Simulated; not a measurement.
## Zone-centre phonons of TaRu: input and output

Computed with DFT PBE, scalar-relativistic, plane waves, PAW.

Launched with:
```bash
dft run input.yaml --threads 1 --pin off --max-ram 3072MiB --backend cpu --events-out ev --progress --plain --runs-dir out
```

Input (bare energies are in eV):
```yaml
crystal:
  lattice:
    - [3.0609779157, 0.0, 0.0]
    - [0.0, 3.0609779157, 0.0]
    - [0.0, 0.0, 3.417191474]
  atoms:
    - { symbol: Ta, position: [0.5, 0.5, 0.5] }
    - { symbol: Ru, position: [0.0, 0.0, 0.0] }
basis:
  ecutwfc: 420
kpoints:
  mp_grid: { grid: [14, 14, 12] }
hamiltonian:
  xc: pbe
scf:
  occupations: { method: fermi_dirac, width: 0.15 }
output:
  eigenvalues: true
phonons:
  method: dfpt
  eigenvectors: true
```

Results section of the output:
```
--- Phonons (Γ-DFPT): 4 representative perturbations + reference, on 448 of 2352 k-points (Σ response iterations 12) ---
  k mesh reduced under 8 symmetry operations, with k and −k counted as one. Each operation leaves every solved displacement unchanged or reverses it
  ASR residual: 2.892e-3 → 0.000e0 eV/Å²; symmetrization residual: 4.079e-6 eV/Å²
  ASR residual per site (eV/Å²): 1.82e-3 2.89e-3
  Γ frequencies (cm⁻¹): 0.00 0.00 0.00 143.32 145.19 145.19
  non-analytic LO–TO correction: not included (Born effective charges unavailable; polar crystals: no LO–TO splitting at Γ)
```

It took 89 s on 1 thread of Arm Neoverse V2, with other jobs on the host, peak memory 1 GiB.

In a metal, frequencies and elastic constants depend on the k mesh and the smearing, soft modes and shear constants most. Spin–orbit coupling is left out, which can shift energies with elements as heavy as these.